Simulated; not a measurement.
Crystal: VH2.

```
V H
1.0
     0.00000    2.13550    2.13550
     2.13550    0.00000    2.13550
     2.13550    2.13550    0.00000
V H
1 2
Direct
  0.00000 0.00000 0.00000
  0.75000 0.75000 0.75000
  0.25000 0.25000 0.25000
```

Base run:

* Program: an electronic-structure code
* Functional: r2SCAN
* Potentials or basis: built-in PAW
* Cutoff: 500 eV (not typed: the program's choice for these potentials)
* k mesh: 11 × 11 × 11
* Occupations: fermi-dirac, width 0.05 eV
* Spin: collinear spin, ferromagnetic start
* Starting moments: [2.0, 0.0, 0.0] μB
* Hubbard terms: V d U = 1 eV

Its results: band gap on the k mesh none (metal or under the smearing width); pressure 5.6 GPa; net moment 1.65 μB per cell; site moments V +1.23; H -0.00 μB.

After a change of settings the same cell gave: band gap on the k mesh none (metal or under the smearing width); pressure 44.0 GPa; net moment 2.87 μB per cell; site moments V +1.97; H -0.01 μB. Which change was it?
A. hubbard terms from V d U = 1 eV to V d U = 2 eV
B. hubbard terms from V d U = 1 eV to V d U = 6 eV
C. hubbard terms from V d U = 1 eV to none; hubbard projectors from ortho-atomic (the default) to none

B.

Caveats: the magnetic or orbital state may not be the lowest; the PAW data sets come from PBE, with cores solved anew for the run's functional, which leaves a small shift of forces and pressure; the U is typed as a test and isn't derived for this compound; the pressure on the cell as given is tens of GPa (some runs).

Wall times with 3 atoms in the input: r2SCAN band structure, 17 s; r2SCAN+U band structure (5 runs), 8.5 s to 1.8 min each. They ran on 2 threads of Arm Neoverse V1. Launch command: `dft run input.yaml --threads 2 --pin off --max-ram 5632MiB --backend cpu --events-out ev --progress --plain --runs-dir out`. Each time covers all that its run computed. The hosts were shared, and the program was a development build.
